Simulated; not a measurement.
# Stress against strain in Zr

```
CELL_PARAMETERS angstrom
-1.81000 1.81000 1.81000
1.81000 -1.81000 1.81000
1.81000 1.81000 -1.81000
ATOMIC_POSITIONS crystal
Zr 0.00000 0.00000 0.00000
```

The conventional cell has a = 3.620 Å, b = 3.620 Å, c = 3.620 Å, α = 90.00°, β = 90.00°, γ = 90.00°. Around Zr (atom 1) lie 8 Zr at 3.14 Å.

The cell comes from COD entry 9008559, which wasn't checked; take it as a given geometry.

Computed with DFT, PBEsol, all-electron LAPW, scalar-relativistic.

Sampling and basis: a Γ-centred 14×14×14 k mesh, Fermi–Dirac smearing of 0.08 eV, basis error target 0.5 meV/atom, no spin polarisation.

The strain is applied along the Cartesian axes of the cell as listed (the other components stay zero). Fractional coordinates are held (clamped ions).

σ is the change of stress from the unstrained cell, whose pressure is -6.67 GPa (positive in compression); in σ tension is positive, so slopes are stress–strain coefficients at that pressure. In a metal the k mesh adds noise.

Only quantities that a quadratic follows smoothly over the whole series are listed; rougher ones are left out.

```
    εzz  σzz (GPa)  σxx (GPa)
-0.0300      -2.03      -2.40
-0.0200      -1.34      -1.55
-0.0100      -0.66      -0.75
 0.0000       0.00       0.00
 0.0200       1.18       1.42
 0.0300       1.71       2.09
```

**Question.** Fit the series and read off the stiffness at zero strain.

**Answer.** Least-squares fits y = p0 + p1 x + p2 x² to the rows give σzz (GPa): p1 = 62.6, p2 = -170; σxx (GPa): p1 = 74.6, p2 = -180. So C11 = 63 GPa and C12 = 75 GPa, which gives B = (C11 + 2 C12)/3 = 71 GPa.

**Question.** One run, at εzz = 0.0100, is withheld. Predict its row.

**Answer.** The fits give 0.60, 0.74; the run gave 0.61, 0.73.

Timing: 7 timed runs behind this took 9.1 to 14 s of wall time each (median 10 s), on one thread of various Arm Neoverse and Intel Xeon processors. Launch command: `dft run input.yaml --threads 1 --pin off --max-ram 3072MiB --backend cpu --events-out ev --progress --plain --runs-dir out`. The hosts were shared with other jobs. The program was a development build.
